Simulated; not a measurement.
# CaCl2 (Hydrophilite) under changes of volume

One of the cells (28.086 Å³/atom); the others are scaled copies at fixed shape and fractional positions:

```
Ca Cl
1.0
     6.24000    0.00000    0.00000
     0.00000    6.43000    0.00000
     0.00000    0.00000    4.20000
Ca Cl
2 4
Direct
  0.50000 0.50000 0.50000
  0.00000 0.00000 0.00000
  0.22500 0.82500 0.50000
  0.77500 0.17500 0.50000
  0.72500 0.67500 0.00000
  0.27500 0.32500 0.00000
```

```yaml
Program: an electronic-structure code
Functional: r2SCAN
Potentials_or_basis: built-in PAW
Cutoff: "500 eV (not typed: the program's choice for these potentials)"
k_mesh: 5 × 4 × 6
Occupations: fermi-dirac, width 0.05 eV
Spin: no spin polarisation
```

| volume (Å³/atom) | energy over the lowest point (meV/atom) | pressure (GPa) | gap on the mesh (eV) | largest force (eV/Å) |
| --- | --- | --- | --- | --- |
| 26.401 | ? | ? | ? | ? |
| 26.963 | 5.81 | 1.7 | 5.99 | 0.159 |
| 27.525 | 1.44 | 0.8 | 5.98 | 0.165 |
| 28.086 | 0.00 | 0.0 | 5.97 | 0.173 |
| 28.648 | 1.19 | -0.7 | 5.96 | 0.181 |
| 29.210 | 4.73 | -1.3 | 5.95 | 0.189 |
| 29.771 | 10.39 | -1.9 | 5.93 | 0.198 |

Problem. What does the run at 26.401 Å³/atom give?

Solution. Energy over the lowest point 13.44 meV/atom; pressure 2.7 GPa; gap on the mesh 6.00 eV; largest force 0.155 eV/Å.

Worked out: A Birch-Murnaghan fit of order 3 (a polynomial in V^(-2/3)) to the other rows has its minimum at 28.10 Å³/atom with B0 = V·E''(V) = 37 GPa and B' = 4.4 at fixed shape and positions, which overstates the stiffness. It gives 13.44 meV/atom at 26.401 Å³/atom, against the run's 13.44, and -dE/dV = 2.7 GPa, against 2.7. A straight line through the other rows of the gap, of slope -0.576 eV per unit of ln V (its deformation potential), extrapolates to 6.00 eV, against the run's 6.00.

Energies are extrapolated to zero smearing.

Caveats: odd divisions of the mesh miss points on the zone boundary, where band edges often lie, so the gap on the mesh can be too wide; the PAW data sets come from PBE, with cores solved anew for the run's functional, which leaves a small shift of forces and pressure.

A mesh can miss the band edges.

Timing: 7 timed runs behind this (r2SCAN single point; inputs of 6 atoms) took 12 to 19 s of wall time each (median 14 s), on one thread of Intel Xeon at 2.3 GHz. Launch command: `dft run input.yaml --threads 1 --pin off --max-ram 3584MiB --backend cpu --events-out ev --progress --plain --runs-dir out`. The hosts were shared, and the program was a development build.
